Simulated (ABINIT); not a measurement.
Ge2W:

```
CELL_PARAMETERS angstrom
-1.66000 1.66000 4.09600
1.66000 -1.66000 4.09600
1.66000 1.66000 -4.09600
ATOMIC_POSITIONS crystal
W 0.00000 0.00000 0.00000
Ge 0.66670 0.66670 0.00000
Ge 0.33330 0.33330 0.00000
```

* Program: ABINIT 10.8.3 (patched build)
* Task: relaxation of cell and atoms
* Functional: PBEsol
* Potentials or basis: PseudoDojo NC SR PBEsol v0.4.1 standard
* Cutoff: 1061 eV
* k mesh: 8 × 8 × 8
* Occupations: fermi-dirac, width 0.05 eV
* Spin: no spin polarisation

At the start: pressure -2.0 GPa; volume 15.05 Å³/atom.

Problem. How do energy, volume and symmetry change on relaxing?

Solution. Over 8 steps the energy falls by 7.8 meV/atom and the volume is 14.93 Å³/atom (-0.8 %); space group I4/mmm (No. 139, to 0.05 Å).

Step by step:
```tsv
step	energy change (eV)	largest force (eV/Å)	pressure (GPa)	volume (Å³)
1	0.0000	0.6084	-1.99	45.15
2	-0.0093	0.4958	-0.78	44.87
3	-0.0204	0.1440	1.43	44.43
4	-0.0222	0.0709	1.01	44.54
5	-0.0233	0.0007	0.03	44.79
6	-0.0233	0.0004	0.00	44.80
7	-0.0233	0.0001	-0.01	44.80
8	-0.0233	0.0000	0.00	44.80
```

Final structure:
```
W Ge
1.0
    -1.65435    1.65435    4.09184
     1.65435   -1.65435    4.09184
     1.65435    1.65435   -4.09184
W Ge
1 2
Direct
  0.00000 0.00000 0.00000
  0.66260 0.66260 0.00000
  0.33740 0.33740 0.00000
```

Cost: the PBEsol cell relaxation behind this (3 atoms in its input) needed 8.4 min of wall time on 4 MPI ranks of AMD EPYC 9R45 (Zen 5). Command: `mpirun --bind-to none -np 4 abinit run.abi > log 2>&1`. The host was shared with other jobs, which can slow a run.
